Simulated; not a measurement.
# Point defect: Ge on a S site in GeS2

The calculation used DFT PBE+D3(BJ), scalar-relativistic, plane waves, PAW. Run with 420 eV cutoff, 2×2×2 k-mesh, shifted by half a step, Gaussian smearing of 0.01 eV, collinear spin in charge -1 alone.

Host crystal, relaxed:

```cif
data_structure
_symmetry_space_group_name_H-M 'P 1'
_symmetry_Int_Tables_number 1
_cell_length_a 3.4858
_cell_length_b 3.4858
_cell_length_c 10.8433
_cell_angle_alpha 90.000
_cell_angle_beta 90.000
_cell_angle_gamma 90.000
_cell_volume 131.75
loop_
_atom_site_label
_atom_site_type_symbol
_atom_site_fract_x
_atom_site_fract_y
_atom_site_fract_z
_atom_site_occupancy
Ge1 Ge 0.00000 0.00000 0.50000 1
Ge2 Ge 0.50000 0.50000 0.00000 1
S1 S 0.00000 0.50000 0.86866 1
S2 S 0.00000 0.50000 0.36866 1
S3 S 0.50000 0.00000 0.63134 1
S4 S 0.50000 0.00000 0.13134 1
```

Supercell of 48 atoms, rows in host cell vectors: 2 -2 0; 2 2 0; 0 0 1. Atoms relax at the host's cell, keeping the symmetry that the supercell leaves at the site. The cell is small, so energies carry finite-size errors of tenths of an eV. The host's Kohn–Sham gap is 1.05 eV. Atoms are taken from and returned to the elements' standard states. Charged cells are corrected for image charges with the computed static dielectric tensor (mean 9.5) and aligned with the host's potential at far atoms (alignment terms reach 0.60 eV; the program doubts the alignment in some charges, where it is up to 0.60 eV). No band-filling term is added, and the Fermi level counts from the host's valence band top.

Starting moments were lost in some runs.

Defect: Ge on a S site set at (0.000, 0.500, 0.869) of the host cell. In charges -1, -2 some atom moved by up to 0.5 Å, so the relaxed defect can differ in kind from the start. Before relaxation its nearest neighbours are 2 Ge at 2.25 Å.

```tsv
charge	E_f at the valence band top (eV)	over the neutral state (eV)	moment (μB)	largest move (Å)	atoms near the site
0	0.82	0.00	0.00	0.48	2 Ge at 2.51 Å
-1	2.30	1.47	0.00	0.53	2 Ge at 2.54 Å
-2	4.06	3.24	0.00	0.52	2 Ge at 2.55 Å
```

Among the charges computed the stable one is 0 at the valence band top and stays so across the gap. In charge -1, -2 the extra carrier would gain by moving to a band edge of the host, so it isn't bound in the gap. In charge -1 the cell has partly filled bands: a level of the defect may be part filled, the carrier may sit in the host's bands, or levels may cross between the k points, so transitions that involve it are doubtful.

Wall time of the runs with 48 atoms in the input, where recorded: PBE+D3(BJ) single point, 16 s; PBE+D3(BJ) relaxation (3 runs), 4.9 to 22 min each. They ran on 4 threads of Arm Neoverse N1. Launch command: `dft run input.yaml --threads 4 --pin off --max-ram 6144MiB --backend cpu --events-out ev --progress --plain --runs-dir out`. Each time covers all that its run computed. The machines were shared with other jobs. The program was a development build.
